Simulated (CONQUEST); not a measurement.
# CdSe under changes of volume

One of the cells (28.942 Å³/atom); the others are scaled copies at fixed shape and fractional positions:

```
Cd Se
1.0
     4.34202    0.00000    0.00000
     0.00000    4.34202    0.00000
     0.00000    0.00000    6.14054
Cd Se
2 2
Direct
  0.00000 0.00000 0.00000
  0.50000 0.50000 0.50000
  0.00000 0.50000 0.75000
  0.50000 0.00000 0.25000
```

Measurements of this composition are mostly on another form, of space group No. 186.

```yaml
Program: CONQUEST 1.3
Functional: PBE
Potentials_or_basis: PseudoDojo NC PBE, DZ, grid of 48 × 48 × 60 points
k_mesh: 6 × 6 × 5
Occupations: fermi-dirac, width 0.05 eV
Spin: no spin polarisation
```

| volume (Å³/atom) | energy over the lowest point (meV/atom) | pressure (GPa) | gap on the mesh (eV) |
| --- | --- | --- | --- |
| 27.206 | 58.30 | 6.4 | 0.59 |
| 27.784 | 37.87 | 5.0 | 0.52 |
| 28.363 | 22.26 | 3.7 | 0.46 |
| 28.942 | 11.08 | 2.5 | 0.40 |
| 29.521 | 3.99 | 1.5 | 0.34 |
| 30.100 | ? | ? | ? |
| 30.679 | 0.00 | -0.2 | 0.22 |

Task: What does the run at 30.100 Å³/atom give?

Result: Energy over the lowest point 0.42 meV/atom; pressure 0.5 GPa; gap on the mesh 0.28 eV.

Worked out: A Birch-Murnaghan fit of order 3 (a polynomial in V^(-2/3)) to the other rows has its minimum at 30.46 Å³/atom with B0 = V·E''(V) = 44 GPa and B' = 4.5. It gives 0.37 meV/atom at 30.100 Å³/atom, against the run's 0.42, and -dE/dV = 0.5 GPa, against 0.5. A straight line through the other rows of the gap, of slope -3.05 eV per unit of ln V, gives 0.28 eV, against the run's 0.28.

Energies are extrapolated to zero smearing.

Caveats: the atomic basis is small; an odd mesh through Γ misses points on the zone boundary, where band edges often lie; the basis of atomic orbitals isn't converged, which shifts pressures, moduli and gaps; the run breaks the cell's symmetry a little (some runs). Spin-orbit coupling on Cd, Se is left out.

Time and hardware: 7 timed runs behind this (PBE equation of state) took 23 to 28 s of wall time each (median 24 s), on one thread of Intel Xeon Platinum 8488C (Sapphire Rapids). Launch command: `Conquest`. The hosts were shared with other jobs, which can slow a run.
